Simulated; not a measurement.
Crystal: NaVS2.

```
CELL_PARAMETERS angstrom
1.79930 1.03883 6.46105
-1.79930 1.03883 6.46105
0.00000 -2.07765 6.46105
ATOMIC_POSITIONS crystal
V 0.00000 0.00000 0.00000
S 0.73562 0.73562 0.73562
S 0.26438 0.26438 0.26438
Na 0.50000 0.50000 0.50000
```

The cell comes from a database or a generator and needn't be the stable form of this composition.

Program: an electronic-structure code. Alike in all runs: task band structure; potentials or basis built-in PAW; spin collinear, ferromagnetic start; cell as given; k mesh 9 × 9 × 9; cutoff (eV) 500; smearing fermi-dirac 0.05 eV.

Q: Order these runs on this cell by their band gap on the k mesh, lowest first.
A. level r2SCAN
B. level r2SCAN+U; U V d U = 6 eV; hubbard projectors ortho-atomic (the default); double counting fll (the default)
C. level r2SCAN+U; U V d U = 4 eV; hubbard projectors ortho-atomic (the default); double counting fll (the default)
D. level r2SCAN+U; U V d U = 2 eV; hubbard projectors ortho-atomic (the default); double counting fll (the default)
E. level r2SCAN+U; U V d U = 1 eV; hubbard projectors ortho-atomic (the default); double counting fll (the default)

A: A (0.23 eV), E (0.92 eV), D (1.40 eV), C (2.05 eV), B (2.24 eV).

Caveats: the magnetic or orbital state may not be the lowest.

A k mesh can miss the band edges.

Wall time of the runs with 4 atoms in the input: r2SCAN band structure, 48 s; r2SCAN+U band structure (4 runs), 2.9 to 3.5 min each. They ran on 2 threads of Arm Neoverse V2. Launch command: `dft run input.yaml --threads 2 --pin off --max-ram 5632MiB --backend cpu --events-out ev --progress --plain --runs-dir out`. This isn't a like-for-like benchmark. The hosts were shared with other jobs. The program was a development build.
